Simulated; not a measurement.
A run on C that went wrong

The input below was meant for crystalline C, with PBE, plane waves and PAW.

```yaml
crystal:
  lattice:
    - [2.3206752561, -4.0195658919, 0.0]
    - [2.3206752561, 4.0195658919, 0.0]
    - [0.0, 0.0, 13.5555168875]
  atoms:
    - { symbol: C, position: [0.08337946, 0.91662054, 0.7531376] }
    - { symbol: C, position: [0.58337946, 0.41662054, 0.2468624] }
    - { symbol: C, position: [0.91662054, 0.08337946, 0.2468624] }
    - { symbol: C, position: [0.41662054, 0.58337946, 0.7531376] }
basis:
  ecutwfc: 420
kpoints:
  mp_grid: { grid: [6, 6, 2] }
hamiltonian:
  xc: pbe
scf:
  occupations: { method: gaussian, width: 0.1 }
  max_iter: 82
output:
  forces: true
  stress: true
  eigenvalues: true
```

Command:

```bash
dft run input.yaml --threads 1 --pin off --max-ram 2560MiB --backend cpu --events-out ev --progress --plain --runs-dir out
```

From the log (HF is the Harris–Foulkes energy, dr2 the density residual in eV):

```text
Pseudopotential: C, paw, valence charge 4, recommended cutoff 420 eV (normal)
Crystal: 4 atoms, lattice volume = 252.895 Å³
Basis set: ecut = 420 eV, 4959 PW (Γ), exchange–correlation on 64×64×192 points (8 copies of the dense FFT grid, shifted against one another)
Bands: 12, of which v1, the nominal top of the filled ones, is band 8 counted from 1 (7 counted from 0)
Symmetry: 8 space group operations
Space group: Cmme (ITA 67), of the structure as read, at distance tolerance 6.3e-5 Å
k-points: 26 of 72
Initial density: superposition of atomic densities, corrected by the library's trained network
SCF iter   1: HF=-975.936080 eV  Δρ=1.88e-3  dr2=6.20e-3
SCF iter   2: HF=-975.943081 eV  Δρ=4.30e-4  dr2=4.97e-4
SCF iter   3: HF=-975.943146 eV  Δρ=1.77e-4  dr2=8.54e-5
SCF iter   4: HF=-975.943169 eV  Δρ=4.02e-5  dr2=7.14e-6
SCF iter   5: HF=-975.943168 eV  Δρ=1.26e-5  dr2=3.96e-7
SCF iter   6: HF=-975.943168 eV  Δρ=6.98e-6  dr2=1.08e-7
SCF iter   7: F=-975.943168 eV  HF=-975.943168 eV  Δρ=1.55e-6  dr2=4.40e-9
SCF 1 converged in 7 iterations: F = -975.943168 eV  dr2 = 4.40e-9
SCF converged after 7 iterations
Free energy (F): -975.943168 eV
E sigma→0 (E₀):  -975.918479 eV
Entropy (-TS):   -0.049380 eV (-12.345 meV/atom)
Fermi energy:    -4.190303 eV
--- Forces (eV/Å), atoms counted from 1 ---
  atom   1  C      0.00000000    -0.00231614     0.00010664
  atom   2  C      0.00000000    -0.00231614    -0.00010664
  atom   3  C      0.00000000     0.00231614    -0.00010664
  atom   4  C      0.00000000     0.00231614     0.00010664
--- Stress (GPa, compression-positive) ---
       -8.798850       0.000000       0.000000
        0.000000      -8.817130       0.000000
        0.000000       0.000000      -0.007062
  P = ⅓ Tr σ = -5.8743 GPa (-58.743 kbar)
```

Problem. What is the cause?
A. A key that the program doesn't know
B. A cutoff far under the potentials' need
C. A charge on a gapped cell under fixed occupations
D. One k-point for a metal
E. Lattice vectors in bohr read as angstrom

Solution. E. Every length is 1.89 times too long, so the atoms are nearly free. The cure is the vectors in angstrom.

Mended input, as a difference (which also takes the mesh and iteration limit of the reference run):

```diff
 crystal:
   lattice:
-    - [2.3206752561, -4.0195658919, 0.0]
-    - [2.3206752561, 4.0195658919, 0.0]
-    - [0.0, 0.0, 13.5555168875]
+    - [1.22804797, -2.12706182, 0.0]
+    - [1.22804797, 2.12706182, 0.0]
+    - [0.0, 0.0, 7.17326776]
 kpoints:
-  mp_grid: { grid: [6, 6, 2] }
+  mp_grid: { grid: [18, 18, 6] }
 scf:
-  max_iter: 82
```

With the mended input the run converges and gives a gap on the mesh of 0.02 eV, a pressure of 3.75 GPa. The faulty run's energy lay 6.96 eV per atom higher.

The mended run took 9.6 s on 1 thread of Intel(R) Xeon(R) Platinum 8259CL CPU @ 2.50GHz (Skylake/Cascade Lake) (shared host), peak memory 0.46 GiB.

This form isn't the element's structure at ambient conditions.